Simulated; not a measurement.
# SiRu (Pm-3m): equation of state

Aim: energy against volume of SiRu in PBEsol, for its equilibrium volume and stiffness.

Everything below comes from runs of the program. Logs are shortened: lines on timing, memory, paths and dates and some standing lists are left out, and cuts for length are marked.

### Step 1. The structure

Symmetry: Pm-3m, No. 221, cubic system. Conventional cell: a = 2.916 Å, b = 2.916 Å, c = 2.916 Å, α = 90.00°, β = 90.00°, γ = 90.00°. Ru (site symmetry m-3m) is surrounded by 8 Si at 2.53 Å. Si (site symmetry m-3m) is surrounded by 8 Ru at 2.53 Å.

The cell comes from a database or a generator and needn't be the stable form of this composition.

### Step 2. Equation of state, PBEsol

Potentials or basis: all-electron LAPW, scalar-relativistic.

No new run: the results of the series are fitted here.

Results:

```yaml
Equilibrium_volume: 12.33 Å³/atom
Bulk_modulus: 279 GPa
Pressure_derivative_of_the_bulk_modulus: 4.4
```

Energy against volume, from the lowest point:
| volume (Å³/atom) | energy (meV/atom) |
| --- | --- |
| 11.655 | 35.69 |
| 11.903 | 13.71 |
| 12.151 | 2.15 |
| 12.399 | 0.00 |
| 12.647 | 6.31 |
| 12.895 | 20.20 |
| 13.143 | 40.86 |

Timing: the PBEsol equation of state behind this (2 atoms in its input) took 27 s (wall time) on one thread of Intel Xeon 6975P-C (Granite Rapids). The host was shared, so the time is rough. The program was a development build.
